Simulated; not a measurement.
# HgSe (F-43m): notebook, part 3 of 3

The steps go on from the part before.

### Step 6. Electric field gradients, RPBE-LYP (atoms moved at random, drawn with an rms of 0.15 Å)

input.yaml reads:

```yaml
crystal:
  lattice: { a: 4.2977950161, b: 4.2977950161, c: 4.2977950161, alpha: 60.0, beta: 60.0, gamma: 60.0 }
  atoms:
    - { symbol: Hg, position: [0.002404, 0.021156, -0.032456] }
    - { symbol: Se, position: [0.755415, 0.747336, 0.76223] }
kpoints:
  mp_grid: { grid: [8, 8, 8] }
scf:
  occupations: { method: fermi_dirac, width: 0.05 }
hamiltonian:
  xc: { exchange: rpbe, correlation: lyp }
  pseudopotentials: { kind: all_electron, datasets: crystal }
output:
  forces: true
  stress: true
  eigenvalues: true
  efg: {}
```

Potentials or basis: all-electron PAW datasets made for the crystal.

Run with:

```bash
> dft run input.yaml --threads 1 --pin off --max-ram 2560MiB --backend cpu --events-out ev --progress --plain --runs-dir out
```

Log:

```text
Warning: RAYON_NUM_THREADS=1 ignored (pool sized by the plan → 1); use --threads N
hamiltonian.pseudopotentials.datasets: crystal makes datasets for this crystal and solves the spheres of its atoms anew in each pass: cutoff 240.0 eV, the density's 960.0 eV; for an error of 0.50 meV an atom under PBE, 1.0 meV for the cell; an energy difference from a run of another recipe may be off by several times the error for the cell, under r2SCAN by more, where some 0.1 meV an atom stays at smaller errors; Se in spheres of 1.175 Å, 6 of its electrons in bands, 10 on its site; Hg in spheres of 1.376 Å, 12 of its electrons in bands, 8 on its site; only band paths and densities of states list, in semicore columns, the levels of the semicore shells that are solved separately: 3d of Se, 5s of Hg, 5p of Hg
Hg: output.efg is read without spin–orbit coupling, which moves field gradients at and beside such atoms by some per cent and up to a factor of two; PAW files take it under magnetization.noncollinear and magnetization.spin_orbit
Engine: dft, aarch64-unknown-linux-gnu
Pseudopotentials: kind: all_electron
Pseudopotential: Hg, paw, valence charge 20, recommended cutoff 240 eV (normal), crystal/all_electron/pbe/scalar/gaussian/Hg, Koelling and Harmon's equation, gaussian nucleus
Pseudopotential: Se, paw, valence charge 16, recommended cutoff 240 eV (normal), crystal/all_electron/pbe/scalar/gaussian/Se, Koelling and Harmon's equation, gaussian nucleus
[... 65 lines left out ...]
        1.374108      13.469545      -0.366607
        0.638919      -0.366607       7.672336
  P = ⅓ Tr σ = 11.0109 GPa (110.109 kbar)
  It holds what live shells' own plane waves past their cutoff add
--- PAW observables at the nuclei: V_zz in 10²¹ V/m², potentials from the cell's mean, atoms counted from 1 ---
  atom   1  Hg V_zz =   +15.027202   η = 0.6687   by run symmetry: allowed
            electrostatic potential = -16788.994241 V   contact ρ = 14130213.383968 e/Å³
  atom   2  Se V_zz =    -8.966423   η = 0.4489   by run symmetry: allowed
            electrostatic potential = -4711.896595 V   contact ρ = 263116.641436 e/Å³
--- Band table (eV; the first three rows and the last of 260) ---
  k-point 0: bands = ["-2.4948", "3.6427", "3.7422", "4.0055", "4.5252", "4.5450", "10.0901", "10.9734", "10.9784", "11.0676", "16.5991"]
  k-point 1: bands = ["-2.4370", "3.6648", "3.7581", "4.0410", "4.5269", "4.5496", "9.2718", "10.8422", "10.9093", "11.5447", "16.2686"]
  k-point 2: bands = ["-2.2943", "3.7141", "3.7916", "4.1949", "4.5389", "4.5699", "7.9822", "10.5358", "10.6525", "11.8891", "16.4675"]
  k-point 259: bands = ["-1.9878", "3.9944", "4.0752", "4.5313", "4.5779", "4.8038", "5.3875", "9.7533", "10.1560", "12.4239", "17.0263"]
```

Wall time 48 s (1 thread of Arm Neoverse V2, shared host); peak memory 1.1 GiB.

Results:

```
Free energy            : -599961.6452 eV
Pressure               : 11.0 GPa
Largest force          : 0.590 eV/Å
Band gap on the k mesh : 0.09 eV, direct
```

Forces in eV/Å, atoms in the order of the input:
```
Hg   0.296 -0.170  0.482
Se  -0.296  0.170 -0.482
```

Caveat: spin-orbit coupling is left out, which moves the levels of the heavy elements.

### Step 7. Density of states, r2SCAN-PBE, collinear spin, ferromagnetic start (cell stretched)

input.yaml reads:

```yaml
crystal:
  lattice:
    - [0.0, 3.1839285521, 3.1839285521]
    - [3.1839285521, 0.0, 3.1839285521]
    - [3.1839285521, 3.1839285521, 0.0]
  atoms:
    - { symbol: Hg, position: [0.0, 0.0, 0.0], spin: 1.0 }
    - { symbol: Se, position: [0.75, 0.75, 0.75] }
kpoints:
  mp_grid: { grid: [8, 8, 8] }
scf:
  occupations: { method: tetrahedron_uncorrected }
  convergence: { dr2_threshold: 1.0e-11 }
hamiltonian:
  xc: { exchange: r2scan, correlation: pbe }
  pseudopotentials: { kind: all_electron, lapw: { basis_error: 0.001 } }
magnetization:
  spin_polarized: true
  initial_magnetization: 1.0
  spin_locking: { lock_magnetization: hard }
output:
  forces: true
  stress: true
  eigenvalues: true
  dos: { projected: false, de: 0.1, e_range: [-10, 8] }
```

Potentials or basis: all-electron LAPW, scalar-relativistic.

Run with:

```bash
> dft run input.yaml --threads 1 --pin off --max-ram 2560MiB --backend cpu --events-out ev --progress --plain --runs-dir out
```

Wall time 82 s (1 thread of Arm Neoverse V2, shared host); peak memory 0.53 GiB.

The run converged. Its results:

| Property | Result |
| --- | --- |
| Free energy | -600027.4736 eV |
| Pressure | -0.4 GPa |
| Absolute moment | 1.00 μB per cell |
| Site moments | Hg +0.23; Se +0.53 μB |

Caveat: the program warned that the printed levels may be off, so bands, gaps and densities of states are rough; the total moment is fixed, so each spin has its own Fermi level. The run has no spin-orbit coupling, so splittings on Hg are missing.

### Step 8. Overview

| task | level | potentials or basis | spin | fixed moment (μB) | cell | k mesh | cutoff (eV) | smearing | optics k mesh | broadening | sphere radius (all atoms) | scf convergence dr2 threshold | basis error allowed | other keys | gap on the mesh (eV) | pressure (GPa) |
| --- | --- | --- | --- | --- | --- | --- | --- | --- | --- | --- | --- | --- | --- | --- | --- | --- |
| optical spectrum | PBEsol | all-electron LAPW, scalar-relativistic | collinear, program default start, total moment locked | 0.0 | as given | 8 × 8 × 8 | 256 | methfessel-paxton 0.1 eV | 12 × 12 × 12 | 0.1 eV | - | - | 0.002 eV/atom | - | - | - |
| density of states | RPBE+D4 | all-electron PAW datasets made for the crystal | off | - | as given | 8 × 8 × 8 | 240 | cold 0.05 eV | - | - | - | - | - | - | none | 2.5 |
| projected density of states | PBEsol | all-electron LAPW, inner shells corrected to Dirac's equation | non-collinear, random start | - | as given | 6 × 6 × 6 | 393 | gaussian 0.025 eV | - | - | 1.184 Å | - | 0.001 eV/atom | hamiltonian.pseudopotentials.lapw.muffin_tin_radii = 1.184 | - | 1.6 |
| elastic constants | BLYP | all-electron LAPW, scalar-relativistic | off | - | as given | 6 × 6 × 6 | 324 | fermi-dirac 0.025 eV | - | - | - | - | 0.0005 eV/atom | hamiltonian.pseudopotentials.lapw.basis_error = 0.0005 | none | 8.4 |
| electric field gradients | RPBE-LYP | all-electron PAW datasets made for the crystal | off | - | atoms moved at random, drawn with an rms of 0.15 Å | 8 × 8 × 8 | 240 | fermi-dirac 0.05 eV | - | - | - | - | - | - | 0.09 | 11.0 |
| density of states | r2SCAN-PBE | all-electron LAPW, scalar-relativistic | collinear, ferromagnetic start | 1.0 | cell stretched | 8 × 8 × 8 | 247 | tetrahedron-uncorrected | - | - | - | 1e-11 | 0.001 eV/atom | scf.occupations.width = left out; … | - | -0.4 |

Caveats: the total moment is fixed, so each spin has its own Fermi level (some runs); the program warned that the printed levels may be off, so bands, gaps and densities of states are rough (some runs); the k mesh is thin for a metal, which can move the energy by tens of meV per atom (some runs); spin-orbit coupling is left out, which moves the levels of the heavy elements (some runs); local fields are left out (some runs); spectra need much finer meshes, so this one isn't converged (some runs); independent-particle spectra lack excitons (some runs).

Compare energies only between runs with the same functional and basis.
